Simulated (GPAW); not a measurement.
Wanted: an ASE script for a GPAW 26.7.0 run.

```
Task                : single point
Functional          : PBE
Potentials or basis : GPAW PAW data sets (gpaw-data 1.2.1)
Cutoff              : 800 eV
Basis               : pw
k mesh              : 7 × 7 × 5
Occupations         : fermi-dirac, width 0.05 eV
Spin                : no spin polarisation
Maxiter             : 150
```

The system is BaF2.

```
Ba F
1.0
     4.45539    0.00000    0.00000
    -2.22770    3.85848    0.00000
     0.00000    0.00000    6.21667
Ba F
2 4
Direct
  0.66667 0.33333 0.75000
  0.33333 0.66667 0.25000
  0.33333 0.66667 0.75000
  0.66667 0.33333 0.25000
  0.00000 0.00000 0.00000
  0.00000 0.00000 0.50000
```

The cell comes from a database or a generator and needn't be the stable form of this composition.

These files were run (other wordings do the same):

run.py

```python
from ase import Atoms
from ase.dft.bandgap import bandgap
from ase.io import write
from ase.units import Bohr, GPa
from gpaw import GPAW, PW
from gpaw.elf import elf_from_dft_calculation

atoms = Atoms(['Ba', 'Ba', 'F', 'F', 'F', 'F'],
              cell=[[4.455390466, 0.0, 0.0],
                    [-2.227695233, 3.8584813274, 0.0],
                    [0.0, 0.0, 6.21667]],
              scaled_positions=[[0.6666666667, 0.3333333333, 0.75],
                                [0.3333333333, 0.6666666667, 0.25],
                                [0.3333333333, 0.6666666667, 0.75],
                                [0.6666666667, 0.3333333333, 0.25],
                                [0.0, 0.0, 0.0],
                                [0.0, 0.0, 0.5]],
              pbc=True)

calc = GPAW(mode=PW(800),
            xc='PBE',
            kpts={'size': (7, 7, 5), 'gamma': True},
            occupations={'name': 'fermi-dirac', 'width': 0.05},
            nbands=40,
            convergence={'density': 1e-05, 'energy': 1e-05},
            maxiter=150,
            txt='gpaw.txt')
atoms.calc = calc
energy = atoms.get_potential_energy()
forces = atoms.get_forces()
stress = atoms.get_stress()
calc.write('gs.gpw')
write('result.traj', atoms)
print(f'Energy: {energy:.6f} eV')
print('Forces (eV/A):')
print(forces.round(4))
print('Stress (GPa):', (stress / GPa).round(3))
print('Fermi level:', round(calc.get_fermi_level(), 4), 'eV')
print(f'Gap: {bandgap(calc)[0]:.4f} eV, direct: {bandgap(calc, direct=True)[0]:.4f} eV')

# fields on the real-space grid
write('density.cube', atoms, data=calc.get_pseudo_density() * Bohr**3)
write('potential.cube', atoms, data=calc.get_electrostatic_potential())
write('elf.cube', atoms, data=elf_from_dft_calculation(calc).data)
```

Potentials or basis: GPAW PAW data sets (gpaw-data 1.2.1), pw.

Launch:

```sh
$ OMP_NUM_THREADS=1 python run.py
```

Results of the run:

```yaml
Pressure: -1.3 GPa
Band_gap_on_the_k_mesh: 5.94 eV, direct
```

Caveat: spin-orbit coupling is left out, which moves the levels of the heavy elements; an odd mesh through Γ misses points on the zone boundary, where band edges often lie.

Wall time 2.1 min on 1 thread of Arm Neoverse V2, on a shared host, peak memory 0.35 GiB.
